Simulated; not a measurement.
**SrFeO3: the effect of functional**

The system is SrFeO3.

```
CELL_PARAMETERS angstrom
3.82881 0.00000 0.00000
0.00000 3.82881 0.00000
0.00000 0.00000 3.82881
ATOMIC_POSITIONS crystal
Sr 0.00000 0.00000 0.00000
Fe 0.50000 0.50000 0.50000
O 0.50000 0.50000 0.00000
O 0.50000 0.00000 0.50000
O 0.00000 0.50000 0.50000
```

The cell is a database's computed one.

Alike in all runs:

| Item | Value |
| --- | --- |
| Program | unnamed code |
| Task | band structure |
| Potentials or basis | built-in PAW |
| k mesh | 5 × 5 × 5 |
| Occupations | fermi-dirac, width 0.05 eV |
| Spin | collinear spin, ferromagnetic start |
| Starting moments | [0.0, 3.0, 0.0, 0.0, 0.0] μB |

Question: One run gave: pressure 6.0 GPa; moment 3.09 μB. Which functional did it use?
A. BLYP
B. r2SCAN
C. LDA
D. PBEsol

Answer: A.

```tsv
functional	cutoff	pressure (GPa)	moment (μB)
BLYP	420 eV	6.0	3.09
r2SCAN	500 eV	-0.7	3.80
PBEsol	420 eV	-7.1	3.10
LDA	420 eV	-13.1	3.09
```

Caveats: a cell with one magnetic atom can't hold antiferromagnetic order, which such compounds often take; the PAW data sets come from PBE, with cores solved anew for the run's functional, which leaves a small shift of forces and pressure; the potentials were made for another functional, which shifts forces and pressure (some runs); the magnetic or orbital state may not be the lowest (some runs).

Not every run made on this cell is shown here.

Wall times with 5 atoms in the input: PBEsol band structure, 6.1 s; BLYP band structure, 6.4 s; LDA band structure, 8.5 s; r2SCAN band structure, 13 s. They ran on 2 threads of Arm Neoverse V1 or Intel Xeon Platinum 8259CL (Skylake/Cascade Lake). This isn't a like-for-like benchmark. The hosts were shared, and the program was a development build.
